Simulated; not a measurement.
## A run on ZnIn2S4

```yaml
crystal:
  lattice:
    - [3.9290925599, 0.0, 0.0]
    - [-1.96454628, 3.4026939707, 0.0]
    - [0.0, 0.0, 28.20688711]
  atoms:
    - { symbol: ZNx, position: [0.3333333333, 0.6666666667, 0.53639817] }
    - { symbol: Zn, position: [0.6666666667, 0.3333333333, 0.46360183] }
    - { symbol: In, position: [0.3333333333, 0.6666666667, 0.12451999] }
    - { symbol: In, position: [0.6666666667, 0.3333333333, 0.87548001] }
    - { symbol: In, position: [0.0, 0.0, 0.73228767] }
    - { symbol: In, position: [0.0, 0.0, 0.26771233] }
    - { symbol: S, position: [0.6666666667, 0.3333333333, 0.5553652] }
    - { symbol: S, position: [0.3333333333, 0.6666666667, 0.20997857] }
    - { symbol: S, position: [0.6666666667, 0.3333333333, 0.08389551] }
    - { symbol: S, position: [0.3333333333, 0.6666666667, 0.91610449] }
    - { symbol: S, position: [0.6666666667, 0.3333333333, 0.79002143] }
    - { symbol: S, position: [0.6666666667, 0.3333333333, 0.31037466] }
    - { symbol: S, position: [0.3333333333, 0.6666666667, 0.4446348] }
    - { symbol: S, position: [0.3333333333, 0.6666666667, 0.68962534] }
kpoints:
  mp_grid: { grid: [8, 8, 1] }
scf:
  occupations: { method: fermi_dirac, width: 0.02 }
  max_iter: 50
hamiltonian:
  xc: pbe
  pseudopotentials: { kind: paw }
output:
  forces: true
  stress: true
  populations: true
  efg:
    quadrupole_moments_barn: { Zn: 0.122, In: 0.772, S: -0.0694 }
    contact_densities: true
```

```sh
dft run input.yaml --threads 1 --pin off --max-ram 2560MiB --backend cpu --events-out ev --progress --plain --runs-dir out
```

Q: Does this calculation finish, and if not, why?

A: The input was rejected before any iteration. The input holds an unknown element. The program says:

```
Error: YAML parse error: error: line 7 column 17: `ZNx` is not an element symbol (H … Og, case-exact)
 --> <input>:7:17
  |
5 |     - [0.0, 0.0, 28.20688711]
6 |   atoms:
7 |     - { symbol: ZNx, position: [0.3333333333, 0.6666666667, 0.53639817] }
  |                 ^ `ZNx` is not an element symbol (H … Og, case-exact)
8 |     - { symbol: Zn, position: [0.6666666667, 0.3333333333, 0.46360183] }
9 |     - { symbol: In, position: [0.3333333333, 0.6666666667, 0.12451999] }
  |
```

Against a sound input the change was `crystal.atoms[0].symbol`: Zn → ZNx; `scf.max_iter`: not typed → 50.

With the sound settings the run converges and gives V_zz (10²¹ V/m²) Zn 4.36 (η 0.00), In3 -9.82 (η 0.00), In5 7.92 (η 0.00), S7 -4.47 (η 0.00), S8 12.36 (η 0.00), S9 -5.97 (η 0.00), among others; a site carries the number of its first atom in the input. Without spin–orbit coupling (the program notes it for In) the gradients can shift by some per cent, and by up to a factor of two, as the program warns. With a gap of 0.4 eV on this mesh, the gradients can still move by some per cent as the k-mesh gets denser.
